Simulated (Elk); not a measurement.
Bands of CrSe$_{2}$

```
CELL_PARAMETERS angstrom
3.52807 0.00000 0.00000
-1.76403 3.05539 0.00000
0.00000 0.00000 5.77303
ATOMIC_POSITIONS crystal
Cr 0.00000 0.00000 0.00000
Se 0.66667 0.33333 0.75285
Se 0.33333 0.66667 0.24715
```

Atoms are numbered in the order listed.

The cell is the one relaxed in the Materials Project (mp-1009581), not relaxed further here; entries there can be hypothetical.

Runs of this kind can end on a higher state of the open shell or of the magnetic order, so this needn't be the ground state of the method.

All numbers below come from DFT, PBE, all-electron APW+lo, Dirac cores, scalar-relativistic bands with second-variational spin-orbit coupling in Elk 11.2.3 with local patches.

Settings: a Γ-centred 9×9×5 k mesh, Fermi–Dirac smearing of 0.0816 eV, R·Kmax = 8 on the mean sphere radius, lmax = 10, spin-polarised from start moments Cr1 up, magnetisation along z, ending with a spin moment of 2.21 μB in the cell; no run of a second program bears this one out, and levels, gaps and moments can depend on Elk's basis and start; second-variational spin–orbit splittings of p shells run somewhat low.

Points in fractions of the reciprocal vectors of this cell: Γ (0, 0, 0), M (0.5, 0, 0), K (0.333, 0.333, 0), A (0, 0, 0.5), L (0.5, 0, 0.5), H (0.333, 0.333, 0.5). The path joins them by straight lines in the order Γ–M–K–Γ–A–L–H–A–L; legs that retrace an earlier one aren't tabulated. Energies are in eV from the Fermi level.

Task: List the levels at M between -5 and 5 eV.

Result: -3.76, -3.74, -2.96, -2.68, -2.62, -2.55, -2.30, -2.00, -1.52, -1.43, -0.99, -0.68, -0.36, 0.93, 1.99, 2.06, 2.27, 2.88, 3.24, 3.77.

Task: List the levels at A between -5 and 5 eV.

Result: -3.86, -3.39, -2.87, -2.81, -2.25, -2.15, -2.11, -2.00, -1.19, -1.17, -0.14, 0.15, 0.35, 0.47, 0.66, 1.20 (×2), 2.01, 2.95, 3.16, 3.76, 3.91.

Task: List the levels at L between -5 and 5 eV.

Result: -4.61, -4.58, -2.84, -2.78, -2.27, -2.18, -1.27, -1.21, -1.16, -0.90, -0.85, -0.69, -0.41, 0.79, 1.97, 2.25, 2.29, 2.69, 3.27, 3.84.

Task: What is the band gap?

Result: none: bands cross the Fermi level, a metal.

Cost: the Elk run behind this (3 atoms in its input) needed 15 min of wall time on one thread (processor not recorded). Command: `OMP_NUM_THREADS=1 elk`.
